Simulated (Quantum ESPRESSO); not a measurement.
# DyN (Fm-3m) in Quantum ESPRESSO: equation of state

Aim: energy against volume of DyN in PBEsol, for its equilibrium volume and stiffness.

Program: Quantum ESPRESSO 7.5. These are calculated values, not measurements. Logs are shortened: lines on timing, memory, paths and dates and some standing lists are left out, and cuts for length are marked.

## Step 1: The crystal as given

The structure is cubic, space group Fm-3m (No. 225). Conventional cell: a = 4.905 Å, b = 4.905 Å, c = 4.905 Å, α = 90.00°, β = 90.00°, γ = 90.00°. Around Dy (site symmetry m-3m) lie 6 N at 2.45 Å. N (site symmetry m-3m) has 6 Dy at 2.45 Å as nearest neighbours.

## Step 2: Single point, PBEsol, collinear spin, ferromagnetic start, 13.87 Å³/atom

The input, pw.in:

```
&CONTROL
  calculation = 'scf'
  prefix = 'pwscf'
  outdir = './tmp'
  pseudo_dir = './pseudo'
  tprnfor = .true.
  tstress = .true.
  disk_io = 'nowf'
/
&SYSTEM
  ibrav = 0
  nat = 2
  ntyp = 2
  ecutwfc = 60
  ecutrho = 480
  nbnd = 22
  input_dft = 'pbesol'
  occupations = 'smearing'
  smearing = 'fd'
  degauss = 0.00367493
  nspin = 2
  starting_magnetization(1) = 0.25
  starting_magnetization(2) = 0
/
&ELECTRONS
  conv_thr = 4d-10
  electron_maxstep = 120
  mixing_beta = 0.3
/
ATOMIC_SPECIES
Dy   162.5000 Dy.paw.z_20.atompaw.wentzcovitch.v1.2.upf
N     14.0070 N.pbe-n-radius_5.UPF
CELL_PARAMETERS angstrom
   0.0000000000    2.4024349316    2.4024349316
   2.4024349316    0.0000000000    2.4024349316
   2.4024349316    2.4024349316    0.0000000000
ATOMIC_POSITIONS crystal
Dy     0.0000000000    0.0000000000    0.0000000000
N      0.5000000000    0.5000000000    0.5000000000
K_POINTS automatic
9 9 9 0 0 0
```

Potentials or basis: SSSP 1.3 efficiency PBE.

Started as:

```console
> OMP_NUM_THREADS=1 mpirun -n 2 pw.x -nk 2 -in pw.in > pw.out
```

pw.out:

```text
This program is part of the open-source Quantum ESPRESSO suite
     for quantum simulation of materials; please cite
         "P. Giannozzi et al., J. Phys.:Condens. Matter 21 395502 (2009);
         "P. Giannozzi et al., J. Phys.:Condens. Matter 29 465901 (2017);
         "P. Giannozzi et al., J. Chem. Phys. 152 154105 (2020);
     in publications or presentations arising from this work. More details at

     file Dy.paw.z_20.atompaw.wentzcovitch.v1.2.upf: wavefunction(s)  6S 0P 5D 0D 4F 0F renormalized

     IMPORTANT: XC functional enforced from input :
     Exchange-correlation= PBESOL
                           (   1   4  10   8   0   0   0)
     Any further DFT definition will be discarded
     Please, verify this is what you really want

     Message from routine setup:
     using ibrav=0 with symmetry is DISCOURAGED, use correct ibrav instead

     K-points division:     npool     =       2
     Subspace diagonalization in iterative solution of the eigenvalue problem:
     a serial algorithm will be used

     G-vector sticks info
     --------------------
     sticks:   dense  smooth     PW     G-vecs:    dense   smooth      PW
     Sum        1369     673    211                33223    11791    2085

     Using Slab Decomposition

     bravais-lattice index     =            0
     lattice parameter (alat)  =       6.4205  a.u.
     unit-cell volume          =     187.1464 (a.u.)^3
     number of atoms/cell      =            2
     number of atomic types    =            2
     number of electrons       =        25.00
     number of Kohn-Sham states=           22
     kinetic-energy cutoff     =      60.0000  Ry
     charge density cutoff     =     480.0000  Ry
     scf convergence threshold =      4.0E-10
     mixing beta               =       0.3000
     number of iterations used =            8  plain     mixing
     Exchange-correlation= PBESOL
                           (   1   4  10   8   0   0   0)

     celldm(1)=   6.420450  celldm(2)=   0.000000  celldm(3)=   0.000000
     celldm(4)=   0.000000  celldm(5)=   0.000000  celldm(6)=   0.000000

     crystal axes: (cart. coord. in units of alat)
               a(1) = (   0.000000   0.707107   0.707107 )
               a(2) = (   0.707107   0.000000   0.707107 )
               a(3) = (   0.707107   0.707107   0.000000 )

     reciprocal axes: (cart. coord. in units 2 pi/alat)
               b(1) = ( -0.707107  0.707107  0.707107 )
               b(2) = (  0.707107 -0.707107  0.707107 )
               b(3) = (  0.707107  0.707107 -0.707107 )

     PseudoPot. # 1 for Dy read from file:
     Dy.paw.z_20.atompaw.wentzcovitch.v1.2.upf
     Pseudo is Projector augmented-wave + core cor, Zval = 20.0
     Generated using ATOMPAW code
     Shape of augmentation charge: BESSEL
     Using radial grid of 1112 points,  8 beta functions with:
                l(1) =   0
                l(2) =   0
                l(3) =   1
                l(4) =   1
                l(5) =   2
                l(6) =   2
                l(7) =   3
                l(8) =   3
     Q(r) pseudized with 0 coefficients

     PseudoPot. # 2 for N  read from file:
     N.pbe-n-radius_5.UPF
     Pseudo is Ultrasoft + core correction, Zval =  5.0
     Generated using "atomic" code by A. Dal Corso  v.5.1
     Using radial grid of 1085 points,  4 beta functions with:
                l(1) =   0
                l(2) =   0
                l(3) =   1
                l(4) =   1
     Q(r) pseudized with 0 coefficients

     atomic species   valence    mass     pseudopotential
     Dy               20.00   162.50000     Dy( 1.00)
     N                 5.00    14.00700     N ( 1.00)

     Starting magnetic structure
     atomic species   magnetization
     Dy              0.250
     N               0.000

     48 Sym. Ops., with inversion, found

   Cartesian axes

     site n.     atom                  positions (alat units)
         1        Dy     tau(   1) = (   0.0000000   0.0000000   0.0000000  )
[... 45 lines left out ...]

     iteration # 19     ecut=    60.00 Ry     beta= 0.30
     Davidson diagonalization with overlap
     ethr =  2.04E-11,  avg # of iterations =  1.9

     Magnetic moment per site  (integrated on atomic sphere of radius R)
     atom   1 (R=0.292)  charge= 16.3894  magn=  4.9249
     atom   2 (R=0.292)  charge=  5.1809  magn=  0.0879

     End of self-consistent calculation

 ------ SPIN UP ------------

          k = 0.0000 0.0000 0.0000 (  1459 PWs)   bands (ev):

   -30.2661  -5.4159  -5.4159  -5.4159   2.5545  12.2811  12.2811  12.2811
    12.8308  12.8636  12.8636  12.8636  16.3133  16.3133  16.3133  19.0964
    19.0964  19.0964  20.1329  21.3218  21.3218  27.7832

          k = 0.0786 0.0786-0.0786 (  1450 PWs)   bands (ev):

   -30.2542  -5.6001  -5.4280  -5.4280   2.8137  12.2422  12.2973  12.2973
    12.8408  12.8439  12.8439  12.8642  15.4904  15.7855  15.7855  19.2750
    19.4602  19.4602  20.8952  22.0565  22.0565  28.6184

          k = 0.1571 0.1571-0.1571 (  1453 PWs)   bands (ev):

   -30.2238  -6.0277  -5.4585  -5.4585   3.4439  12.1138  12.3520  12.3520
    12.7995  12.7995  12.8659  12.8665  14.1159  14.8089  14.8089  19.7028
    20.3908  20.3908  22.3770  23.6915  23.6915  30.5748

          k = 0.2357 0.2357-0.2357 (  1441 PWs)   bands (ev):
[... 179 lines left out ...]
          k =-0.0000-0.4714 0.6285 (  1470 PWs)   bands (ev):

   -30.1304  -6.2758  -6.0753  -5.8024   3.5309  12.4133  12.5439  12.6181
    12.7073  12.7252  12.7291  13.0119  13.9966  14.3946  14.6345  18.5554
    22.0727  24.1421  24.5667  25.4327  28.1549  29.4114

          k =-0.0786-0.3928 0.7071 (  1472 PWs)   bands (ev):

   -30.1317  -6.2441  -6.0683  -5.8466   3.6688  12.3632  12.5698  12.6102
    12.6977  12.7288  12.7308  13.0087  13.7426  14.3210  14.4394  19.6244
    20.8914  24.0337  24.6525  25.7300  28.6795  30.0293

 ------ SPIN DOWN ----------

          k = 0.0000 0.0000 0.0000 (  1459 PWs)   bands (ev):

   -28.1662  -3.8869  -3.8869  -3.8869   2.7485  14.9128  14.9128  14.9128
    16.2825  16.7282  16.7282  16.7282  17.8710  17.8710  17.8710  19.4719
    19.4719  19.4719  20.3079  21.9332  21.9332  27.9446

          k = 0.0786 0.0786-0.0786 (  1450 PWs)   bands (ev):

   -28.1519  -4.1187  -3.9006  -3.9006   3.0455  14.4819  14.7491  14.7491
    16.2789  16.6836  16.6836  16.7293  17.3821  17.5063  17.5063  19.7143
    19.8763  19.8763  21.0899  22.6805  22.6805  28.7925

          k = 0.1571 0.1571-0.1571 (  1453 PWs)   bands (ev):

   -28.1154  -4.6396  -3.9348  -3.9348   3.7440  13.4202  14.3129  14.3129
    16.2929  16.5970  16.5970  16.7319  16.9319  17.0248  17.0248  20.1851
    20.8616  20.8616  22.5760  24.3332  24.3332  30.8309

          k = 0.2357 0.2357-0.2357 (  1441 PWs)   bands (ev):
[... 179 lines left out ...]
          k =-0.0000-0.4714 0.6285 (  1470 PWs)   bands (ev):

   -28.0033  -4.8926  -4.6730  -4.3435   3.7645  13.7177  14.5544  14.6967
    16.4168  16.4993  16.5601  16.5952  16.6319  16.6459  16.9308  19.0803
    22.5178  24.8053  25.2462  26.1973  28.5959  29.8977

          k =-0.0786-0.3928 0.7071 (  1472 PWs)   bands (ev):

   -28.0049  -4.8664  -4.6501  -4.4053   3.9238  13.3885  14.5035  14.5946
    16.4534  16.4826  16.5710  16.5782  16.6414  16.6747  16.8383  20.0860
    21.3231  24.7005  25.3405  26.4845  29.1191  30.5022

     the Fermi energy is    16.5191 ev

!    total energy              =    -789.68044586 Ry
     estimated scf accuracy    <          2.2E-10 Ry
     smearing contrib. (-TS)   =      -0.00768554 Ry
     internal energy E=F+TS    =    -789.67276032 Ry

     The total energy is F=E-TS. E is the sum of the following terms:
     one-electron contribution =    -124.67295030 Ry
     hartree contribution      =      79.13939045 Ry
     xc contribution           =     -33.30898835 Ry
     ewald contribution        =    -238.60568910 Ry
     one-center paw contrib.   =    -472.22452302 Ry

     total magnetization       =     5.03 Bohr mag/cell
     absolute magnetization    =     5.07 Bohr mag/cell

     convergence has been achieved in  19 iterations

     Forces acting on atoms (cartesian axes, Ry/au):

     atom    1 type  1   force =    -0.00000000   -0.00000000    0.00000000
     atom    2 type  2   force =     0.00000000    0.00000000   -0.00000000

     Total force =     0.000000     Total SCF correction =     0.000000

     Computing stress (Cartesian axis) and pressure

          total   stress  (Ry/bohr**3)                   (kbar)     P=       -9.03
  -0.00006136   0.00000000   0.00000000           -9.03        0.00        0.00
  -0.00000000  -0.00006136   0.00000000           -0.00       -9.03        0.00
   0.00000000   0.00000000  -0.00006136            0.00        0.00       -9.03

=------------------------------------------------------------------------------=
   JOB DONE.
=------------------------------------------------------------------------------=
```

It took 52 s on 2 MPI ranks of Arm Neoverse V2, shared host; peak memory 0.48 GiB.

What came out:

```
Free energy                                           : -10744.1498 eV
Pressure                                              : -0.9 GPa
Band gap on the k mesh                                : none (metal or under the smearing width)
Net moment                                            : 5.03 μB per cell
Absolute moment                                       : 5.07 μB per cell
Site moments                                          : Dy +4.92; N +0.09 μB
Valence electrons inside the program's atomic spheres : Dy 16.39; N 5.18
```

Caveat: the potentials were made for another functional, which shifts forces and pressure; the magnetic or orbital state may not be the lowest; spin-orbit coupling is left out, which moves the levels of the heavy elements; without U or exact exchange the f levels are misplaced, which can close gaps and shift moments and volumes.

## Step 3: Single point, PBEsol, collinear spin, ferromagnetic start, 14.16 Å³/atom

Edit pw.in of step 2 so:

```diff
@@ -33,5 +33,5 @@
 CELL_PARAMETERS angstrom
-   0.0000000000    2.4024349316    2.4024349316
-   2.4024349316    0.0000000000    2.4024349316
-   2.4024349316    2.4024349316    0.0000000000
+   0.0000000000    2.4193540449    2.4193540449
+   2.4193540449    0.0000000000    2.4193540449
+   2.4193540449    2.4193540449    0.0000000000
 ATOMIC_POSITIONS crystal
```

Potentials or basis: SSSP 1.3 efficiency PBE.

Started as:

```console
> OMP_NUM_THREADS=1 mpirun -n 2 pw.x -nk 2 -in pw.in > pw.out
```

It took 52 s on 2 MPI ranks of Arm Neoverse V2, shared host; peak memory 0.5 GiB.

The run converged. Its results:

* Free energy: -10744.1409 eV
* Pressure: -4.2 GPa
* Band gap on the k mesh: none (metal or under the smearing width)
* Net moment: 5.02 μB per cell
* Absolute moment: 5.06 μB per cell
* Site moments: Dy +4.92; N +0.09 μB
* Valence electrons inside the program's atomic spheres: Dy 16.43; N 5.19

Caveat: the potentials were made for another functional, which shifts forces and pressure; the magnetic or orbital state may not be the lowest; spin-orbit coupling is left out, which moves the levels of the heavy elements; without U or exact exchange the f levels are misplaced, which can close gaps and shift moments and volumes.

## Step 4: Single point, PBEsol, collinear spin, ferromagnetic start, 14.46 Å³/atom

Edit pw.in of step 3 so:

```diff
@@ -33,5 +33,5 @@
 CELL_PARAMETERS angstrom
-   0.0000000000    2.4193540449    2.4193540449
-   2.4193540449    0.0000000000    2.4193540449
-   2.4193540449    2.4193540449    0.0000000000
+   0.0000000000    2.4360397725    2.4360397725
+   2.4360397725    0.0000000000    2.4360397725
+   2.4360397725    2.4360397725    0.0000000000
 ATOMIC_POSITIONS crystal
```

Started as:

```console
> OMP_NUM_THREADS=1 mpirun -n 2 pw.x -nk 2 -in pw.in > pw.out
```

Wall time 69 s (2 MPI ranks of Arm Neoverse V2, shared host); peak memory 0.5 GiB.

Results (log left out):

| Quantity | Value |
| --- | --- |
| Free energy | -10744.1207 eV |
| Pressure | -7.1 GPa |
| Band gap on the k mesh | none (metal or under the smearing width) |
| Net moment | 5.02 μB per cell |
| Absolute moment | 5.06 μB per cell |
| Site moments | Dy +4.91; N +0.09 μB |
| Valence electrons inside the program's atomic spheres | Dy 16.47; N 5.21 |

Caveat: the potentials were made for another functional, which shifts forces and pressure; the magnetic or orbital state may not be the lowest; spin-orbit coupling is left out, which moves the levels of the heavy elements; without U or exact exchange the f levels are misplaced, which can close gaps and shift moments and volumes.

## Step 5: Single point, PBEsol, collinear spin, ferromagnetic start, 14.75 Å³/atom

Edit pw.in of step 4 so:

```diff
@@ -33,5 +33,5 @@
 CELL_PARAMETERS angstrom
-   0.0000000000    2.4360397725    2.4360397725
-   2.4360397725    0.0000000000    2.4360397725
-   2.4360397725    2.4360397725    0.0000000000
+   0.0000000000    2.4525000000    2.4525000000
+   2.4525000000    0.0000000000    2.4525000000
+   2.4525000000    2.4525000000    0.0000000000
 ATOMIC_POSITIONS crystal
```

Started as:

```console
> OMP_NUM_THREADS=1 mpirun -n 2 pw.x -nk 2 -in pw.in > pw.out
```

It took 73 s on 2 MPI ranks of Arm Neoverse V2, shared host; peak memory 0.52 GiB.

Results (log left out):

* Free energy: -10744.0905 eV
* Pressure: -9.7 GPa
* Band gap on the k mesh: none (metal or under the smearing width)
* Net moment: 5.02 μB per cell
* Absolute moment: 5.05 μB per cell
* Site moments: Dy +4.91; N +0.09 μB
* Valence electrons inside the program's atomic spheres: Dy 16.51; N 5.22

Caveat: the potentials were made for another functional, which shifts forces and pressure; the magnetic or orbital state may not be the lowest; spin-orbit coupling is left out, which moves the levels of the heavy elements; without U or exact exchange the f levels are misplaced, which can close gaps and shift moments and volumes.

## Step 6: Single point, PBEsol, collinear spin, ferromagnetic start, 15.05 Å³/atom

Edit pw.in of step 5 so:

```diff
@@ -33,5 +33,5 @@
 CELL_PARAMETERS angstrom
-   0.0000000000    2.4525000000    2.4525000000
-   2.4525000000    0.0000000000    2.4525000000
-   2.4525000000    2.4525000000    0.0000000000
+   0.0000000000    2.4687421952    2.4687421952
+   2.4687421952    0.0000000000    2.4687421952
+   2.4687421952    2.4687421952    0.0000000000
 ATOMIC_POSITIONS crystal
```

Potentials or basis: SSSP 1.3 efficiency PBE.

Started as:

```console
> OMP_NUM_THREADS=1 mpirun -n 2 pw.x -nk 2 -in pw.in > pw.out
```

Wall time 73 s (2 MPI ranks of Arm Neoverse V2, shared host); peak memory 0.52 GiB.

It converged, with:

```yaml
Free_energy: -10744.0513 eV
Pressure: -12.0 GPa
Band_gap_on_the_k_mesh: none (metal or under the smearing width)
Net_moment: 5.02 μB per cell
Absolute_moment: 5.04 μB per cell
Site_moments: Dy +4.90; N +0.09 μB
Valence_electrons_inside_the_program's_atomic_spheres: Dy 16.55; N 5.23
```

Caveat: the potentials were made for another functional, which shifts forces and pressure; the magnetic or orbital state may not be the lowest; spin-orbit coupling is left out, which moves the levels of the heavy elements; without U or exact exchange the f levels are misplaced, which can close gaps and shift moments and volumes.

## Step 7: Single point, PBEsol, collinear spin, ferromagnetic start, 15.34 Å³/atom

Edit pw.in of step 6 so:

```diff
@@ -33,5 +33,5 @@
 CELL_PARAMETERS angstrom
-   0.0000000000    2.4687421952    2.4687421952
-   2.4687421952    0.0000000000    2.4687421952
-   2.4687421952    2.4687421952    0.0000000000
+   0.0000000000    2.4847734379    2.4847734379
+   2.4847734379    0.0000000000    2.4847734379
+   2.4847734379    2.4847734379    0.0000000000
 ATOMIC_POSITIONS crystal
```

Started as:

```console
> OMP_NUM_THREADS=1 mpirun -n 2 pw.x -nk 2 -in pw.in > pw.out
```

Wall time 70 s (2 MPI ranks of Arm Neoverse V2, shared host); peak memory 0.52 GiB.

Results (log left out):

* Free energy: -10744.0041 eV
* Pressure: -14.0 GPa
* Band gap on the k mesh: none (metal or under the smearing width)
* Net moment: 5.02 μB per cell
* Absolute moment: 5.04 μB per cell
* Site moments: Dy +4.90; N +0.09 μB
* Valence electrons inside the program's atomic spheres: Dy 16.58; N 5.24

Caveat: the potentials were made for another functional, which shifts forces and pressure; the magnetic or orbital state may not be the lowest; spin-orbit coupling is left out, which moves the levels of the heavy elements; without U or exact exchange the f levels are misplaced, which can close gaps and shift moments and volumes.

## Step 8: Single point, PBEsol, collinear spin, ferromagnetic start, 15.64 Å³/atom

Edit pw.in of step 7 so:

```diff
@@ -33,5 +33,5 @@
 CELL_PARAMETERS angstrom
-   0.0000000000    2.4847734379    2.4847734379
-   2.4847734379    0.0000000000    2.4847734379
-   2.4847734379    2.4847734379    0.0000000000
+   0.0000000000    2.5006004470    2.5006004470
+   2.5006004470    0.0000000000    2.5006004470
+   2.5006004470    2.5006004470    0.0000000000
 ATOMIC_POSITIONS crystal
```

Started as:

```console
> OMP_NUM_THREADS=1 mpirun -n 2 pw.x -nk 2 -in pw.in > pw.out
```

Run time: 71 s. Hardware: 2 MPI ranks of Arm Neoverse V2, shared host; peak memory 0.54 GiB.

Results (log left out):

| Item | Value |
| --- | --- |
| Free energy | -10743.9498 eV |
| Pressure | -15.8 GPa |
| Band gap on the k mesh | none (metal or under the smearing width) |
| Net moment | 5.02 μB per cell |
| Absolute moment | 5.03 μB per cell |
| Site moments | Dy +4.89; N +0.09 μB |
| Valence electrons inside the program's atomic spheres | Dy 16.62; N 5.25 |

Caveat: the potentials were made for another functional, which shifts forces and pressure; the magnetic or orbital state may not be the lowest; spin-orbit coupling is left out, which moves the levels of the heavy elements; without U or exact exchange the f levels are misplaced, which can close gaps and shift moments and volumes.

## Step 9: Equation of state, PBEsol, collinear spin, ferromagnetic start

Potentials or basis: SSSP 1.3 efficiency PBE.

This step only gathers the single runs of the series.

What came out:

```
Equilibrium volume : 13.80 Å³/atom (rough: see the caveat)
Bulk modulus       : 166 GPa (rough)
```

Energy against volume, from the lowest point:
```csv
volume (Å³/atom),energy (meV/atom)
13.866,0.00
14.161,4.43
14.456,14.53
14.751,29.65
15.046,49.26
15.341,72.86
15.636,100.00
```

Caveat: the potentials were made for another functional, which shifts forces and pressure; the magnetic or orbital state may not be the lowest; the minimum lies near or beyond the end of the volumes run; spin-orbit coupling is left out, which moves the levels of the heavy elements; without U or exact exchange the f levels are misplaced, which can close gaps and shift moments and volumes. The state reached can hang on the start; a lower one may exist.
